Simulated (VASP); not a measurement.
# MgSe (F-43m) in VASP: notebook

Runs on MgSe. Level: PBE. Tasks: single point.

Everything below comes from runs of VASP 6.6.1. Logs are shortened: lines on timing, memory, paths and dates and some standing lists are left out, and cuts for length are marked.

## 1. The structure

Symmetry: F-43m, No. 216, cubic system. The conventional cell has a = 5.938 Å, b = 5.938 Å, c = 5.938 Å, α = 90.00°, β = 90.00°, γ = 90.00°. Around Se (site symmetry -43m) lie 4 Mg at 2.57 Å. Mg (site symmetry -43m) is surrounded by 4 Se at 2.57 Å.

The cell comes from a database or a generator and needn't be the stable form of this composition.

## 2. Single point, PBE

Input file INCAR:

```
SYSTEM = MgSe
  PREC = Accurate
  ENCUT = 280
  EDIFF = 1E-6
  ISMEAR = 0
  SIGMA = 0.05
  LREAL = .False.
  LASPH = .True.
  NELM = 100
  ALGO = Normal
  ISIF = 2
  LWAVE = .False.
  LCHARG = .False.
  GGA = PE
  ADDGRID = .False.
```

Input file KPOINTS:

```
Automatic mesh
0
Gamma
  2 2 2
  0 0 0
```

Input file POSCAR:

```
MgSe
1.0
    0.0000000000      2.9689276942      2.9689276942
    2.9689276942      0.0000000000      2.9689276942
    2.9689276942      2.9689276942      0.0000000000
Se Mg
1 1
Direct
    0.7640400000      0.7256430000      0.7581020000
    0.0099630000     -0.0140250000     -0.0074410000
```

Potentials or basis: VASP PAW PBE potentials, release 64 (Se, Mg).

Started as:

```
> cat potpaw_PBE.64/Se/POTCAR potpaw_PBE.64/Mg/POTCAR > POTCAR
> mpirun -np 1 vasp_std > vasp.out
```

OUTCAR:

```text
SYSTEM = MgSe
   PREC = Accurate
   ENCUT = 280
   EDIFF = 1E-6
   ISMEAR = 0
   LREAL = .False.
   LASPH = .True.
   NELM = 100
   ISIF = 2
   GGA = PE

 Found      8 irreducible k-points:

 Following reciprocal coordinates:
            Coordinates               Weight
  0.000000  0.000000  0.000000      1.000000
  0.500000  0.000000  0.000000      1.000000
  0.000000  0.500000  0.000000      1.000000
  0.000000  0.000000  0.500000      1.000000
  0.500000  0.500000  0.500000      1.000000
  0.500000  0.500000  0.000000      1.000000
   k-points           NKPTS =      8   k-points in BZ     NKDIM =      8   number of bands    NBANDS=      8
   number of dos      NEDOS =    301   number of ions     NIONS =      2
   total plane-waves  NPLWV =  13824
   dimension x,y,z NGX =    24 NGY =   24 NGZ =   24
   dimension x,y,z NGXF=    48 NGYF=   48 NGZF=   48
   ions per type =               1   1
   NGX,Y,Z   is equivalent  to a cutoff of   9.50,  9.50,  9.50 a.u.
   NGXF,Y,Z  is equivalent  to a cutoff of  19.01, 19.01, 19.01 a.u.
 SYSTEM =  MgSe
   PREC   = accura    normal or accurate (medium, high low for compatibility)
   ISTART =      0    job   : 0-new  1-cont  2-samecut
   ICHARG =      2    charge: 1-file 2-atom 10-const
   ISPIN  =      1    spin polarized calculation?
   LNONCOLLINEAR =      F non collinear calculations
   LSORBIT =      F    spin-orbit coupling
   LASPH  =      T    aspherical Exc in radial PAW
   ENCUT  =  280.0 eV  20.58 Ry    4.54 a.u.   5.73  5.73  5.73*2*pi/ulx,y,z
   NELM   =    100;   NELMIN=  2; NELMDL= -5     # of ELM steps
   EDIFF  = 0.1E-05   stopping-criterion for ELM
   LREAL  =      F    real-space projection
   EDIFFG = 0.1E-04   stopping-criterion for IOM
   NSW    =      0    number of steps for IOM
   IBRION =     -1    ionic relax: 0-MD 1-quasi-New 2-CG
   NFREE  =      0    steps in history (QN), initial steepest desc. (CG)
   ISIF   =      2    stress and relaxation
   ISYM   =      2    0-nonsym 1-usesym 2-fastsym
   POTIM  = 0.5000    time-step for ionic-motion
   TEBEG  =    0.0;   TEEND  =   0.0 temperature during run
   PSTRESS=    0.0 pullay stress
   NELECT =       8.0000    total number of electrons
   NUPDOWN=      -1.0000    fix difference up-down
   EMIN   =  10.00;   EMAX   =-10.00  energy-range for DOS
   EFERMI =   0.00;   METHOD = LEGACY
   ISMEAR =     0;   SIGMA  =   0.05  broadening in eV -4-tet -1-fermi 0-gaus
   EFERMI_NEDOS =   21; number of points for ismear=-14 and -15
   IALGO  =     38    algorithm
   IMIX   =      4    mixing-type and parameters
     AMIX     =   0.40;   BMIX     =  1.00
     AMIX_MAG =   1.60;   BMIX_MAG =  1.00
  volume/ion in A,a.u.               =      26.17       176.60
  Fermi-wavevector in a.u.,A,eV,Ry     =   0.875310  1.654096 10.424342  0.766168
  Thomas-Fermi vector in A             =   1.994963
   LORBIT       =      0    0 simple, 1 ext, 2 COOP (PROOUT), +10 PAW based schemes
   GGA     = PE    functional components
   LHFCALC =     F    Hartree Fock is set to
   AEXX    =    0.0000 exact exchange contribution
   IVDW    =     0    specifies the selected vdW correction
   LEPSILON=     F    determine dielectric tensor
   LRPA    =     F    only Hartree local field effects (RPA)
 non-spin polarized calculation
 Gauss-broadening in eV      SIGMA  =   0.05
  energy-cutoff  :      280.00
  volume of cell :       52.34
 maximum number of plane-waves:       568
 NGX is ok and might be reduce to    24
   NGX = 11   NGY = 11   NGZ = 11

 number of electron       8.0000000 magnetization

 Free energy of the ion-electron system (eV)
  ---------------------------------------------------
  ext. energy  EPLUGINS =         0.00000000
  ---------------------------------------------------
  free energy    TOTEN  =        -6.65500385 eV

  energy without entropy =       -6.65500385  energy(sigma->0) =       -6.65500385

 E-fermi :   1.3081     XC(G=0):  -8.0542

 val. band max:        1.0690097065   @ k =   0.0000   0.0000   0.0000
 cond. band min:       3.5560810805   @ k =   0.0000   0.0000   0.0000
 fundamental gap:      2.4870713740
 Fermi energy:         1.3080927762

 k-point     1 :       0.0000    0.0000    0.0000
  band No.  band energies     occupation
      1     -10.5794      2.00000
      2       0.9098      2.00000
      3       0.9763      2.00000
      4       1.0690      2.00000
      5       3.5561      0.00000
      6       7.9093      0.00000
      7       7.9275      0.00000
      8       7.9464      0.00000

 k-point     2 :       0.5000    0.0000    0.0000
  band No.  band energies     occupation
      1      -9.9920      2.00000
      2      -2.3102      2.00000
      3       0.5326      2.00000
      4       0.6610      2.00000
      5       5.0689      0.00000
      6       7.6622      0.00000
      7       7.8072      0.00000
      8       9.1476      0.00000

 k-point     3 :       0.0000    0.5000    0.0000
  band No.  band energies     occupation
      1      -9.9857      2.00000
      2      -2.3671      2.00000
      3       0.5739      2.00000
      4       0.6775      2.00000
      5       5.0906      0.00000
      6       7.7022      0.00000
      7       7.8295      0.00000
      8       9.1382      0.00000

 k-point     4 :       0.0000    0.0000    0.5000
  band No.  band energies     occupation
      1      -9.9970      2.00000
      2      -2.2644      2.00000
      3       0.5374      2.00000
      4       0.6091      2.00000
      5       5.0547      0.00000
      6       7.6683      0.00000
      7       7.7493      0.00000
      8       9.1526      0.00000

 k-point     5 :       0.5000    0.5000    0.5000
  band No.  band energies     occupation
      1      -9.9861      2.00000
      2      -2.3631      2.00000
      3       0.5696      2.00000
      4       0.6777      2.00000
      5       5.0889      0.00000
      6       7.6971      0.00000
      7       7.8302      0.00000
      8       9.1390      0.00000

 k-point     6 :       0.5000    0.5000    0.0000
  band No.  band energies     occupation
      1      -9.7970      2.00000
      2      -2.0543      2.00000
      3      -0.1823      2.00000
      4      -0.1471      2.00000
      5       4.2677      0.00000
      6       5.7118      0.00000
      7      11.7274      0.00000
      8      12.1792      0.00000

 [... further k-points ...]

------------------------ aborting loop because EDIFF is reached ----------------------------------------

  FORCE on cell =-STRESS in cart. coord.  units (eV):
  Direction    XX          YY          ZZ          XY          YZ          ZX
  --------------------------------------------------------------------------------------
  -------------------------------------------------------------------------------------
  Total        1.5022096      1.4785080      1.5014789     -0.0814565      0.0630139      0.2917853
  in kB       45.9845830     45.2590469     45.9622151     -2.4934888      1.9289363      8.9319275
  external PRESSURE =      45.7352817 kB  Pullay stress =       0.0000000 kB

 VOLUME and BASIS-vectors are now :
 -----------------------------------------------------------------------------
  energy-cutoff  :      280.00
  volume of cell :       52.34
      direct lattice vectors                 reciprocal lattice vectors
     0.000000000  2.968927694  2.968927694    -0.168410972  0.168410972  0.168410972
     2.968927694  0.000000000  2.968927694     0.168410972 -0.168410972  0.168410972
     2.968927694  2.968927694  0.000000000     0.168410972  0.168410972 -0.168410972

 POSITION                                       TOTAL-FORCE (eV/Angst)
 -----------------------------------------------------------------------------------
      4.40513      4.51913      4.42276        -0.060371     -0.287159      0.078925
      5.87412      2.97642      2.95687         0.060371      0.287159     -0.078925
 -----------------------------------------------------------------------------------
    total drift:                                0.000005     -0.000020     -0.000166

  FREE ENERGIE OF THE ION-ELECTRON SYSTEM (eV)
  ---------------------------------------------------
  free  energy   TOTEN  =        -6.6550038464 eV

  energy  without entropy=       -6.6550038464  energy(sigma->0) =       -6.65500385
```

It took 2.3 s on 1 thread of Intel Xeon 6975P-C (Granite Rapids), shared host; peak memory 0.12 GiB.

The run converged, but some of its settings lie outside the range that counts as converged, so its numbers aren't taken as properties of the crystal.

What came out:

* Free energy: -6.6550 eV
* Pressure: 4.6 GPa
* Largest force: 0.304 eV/Å
* Band gap on the k mesh: 2.49 eV, direct

Caveat: the k mesh is coarse (spacing up to 0.92 Å⁻¹), so the values aren't converged.

## 3. Single point, PBE

INCAR: that of step 2 with these lines changed.

```diff
@@ -2,3 +2,3 @@
   PREC = Accurate
-  ENCUT = 280
+  ENCUT = 340
   EDIFF = 1E-6
```

KPOINTS is that of step 2.

Input file POSCAR:

```
MgSe
1.0
    0.0000000000      2.9689276942      2.9689276942
    2.9689276942      0.0000000000      2.9689276942
    2.9689276942      2.9689276942      0.0000000000
Se Mg
1 1
Direct
    0.7500000000      0.7500000000      0.7500000000
    0.0000000000      0.0000000000      0.0000000000
```

Potentials or basis: VASP PAW PBE potentials, release 64 (Se, Mg).

Started as:

```
> cat potpaw_PBE.64/Se/POTCAR potpaw_PBE.64/Mg/POTCAR > POTCAR
> mpirun -np 1 vasp_std > vasp.out
```

Run time: 2.4 s. Hardware: 1 thread of Intel Xeon 6975P-C (Granite Rapids), shared host; peak memory 0.14 GiB.

These settings aren't checked as converged: the numbers below hold their error.

Results:

| Item | Value |
| --- | --- |
| Free energy | -6.6655 eV |
| Pressure | 4.5 GPa |
| Band gap on the k mesh | 2.57 eV, direct |

Caveat: the k mesh is coarse (spacing up to 0.92 Å⁻¹), so the values aren't converged.

## 4. Single point, PBE

INCAR is that of step 3.

KPOINTS is that of step 3.

Input file POSCAR:

```
MgSe
1.0
    0.0000000000      2.9689276942      2.9689276942
    2.9689276942      0.0000000000      2.9689276942
    2.9689276942      2.9689276942      0.0000000000
Se Mg
1 1
Direct
    0.7640400000      0.7256430000      0.7581020000
    0.0099630000     -0.0140250000     -0.0074410000
```

Started as:

```
> cat potpaw_PBE.64/Se/POTCAR potpaw_PBE.64/Mg/POTCAR > POTCAR
> mpirun -np 1 vasp_std > vasp.out
```

Run time: 2.9 s. Hardware: 1 thread of Intel Xeon 6975P-C (Granite Rapids), shared host; peak memory 0.14 GiB.

These settings aren't checked as converged: the numbers below hold their error.

Results:

| Quantity | Value |
| --- | --- |
| Free energy | -6.6559 eV |
| Pressure | 4.6 GPa |
| Largest force | 0.303 eV/Å |
| Band gap on the k mesh | 2.49 eV, direct |

Caveat: the k mesh is coarse (spacing up to 0.92 Å⁻¹), so the values aren't converged.
